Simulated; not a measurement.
ZnAg:

```
Ag Zn
1.0
     3.15600    0.00000    0.00000
     0.00000    3.15600    0.00000
     0.00000    0.00000    3.15600
Ag Zn
1 1
Cartesian
  0.0000 0.0000 0.0000
  1.5780 1.5780 1.5780
```

Base run:

* Program: an electronic-structure code
* Functional: PBEsol
* Potentials or basis: all-electron LAPW, scalar-relativistic
* Cutoff: 261 eV (chosen from the basis error)
* Basis error allowed: 0.001 eV/atom
* k mesh: 8 × 8 × 8
* Occupations: fermi-dirac, width 0.05 eV
* Spin: no spin polarisation

Its results: pressure -3.6 GPa.

The run is repeated on the same cell with these changes: functional from PBEsol to r2SCAN. What comes out?

Pressure -1.2 GPa.

Cost: of two timed runs behind this (inputs of 2 atoms), the shorter took 11 s of wall time and the longer 15 s, on one thread of Arm Neoverse V2. The hosts were shared, so the times are rough. The program was a development build.
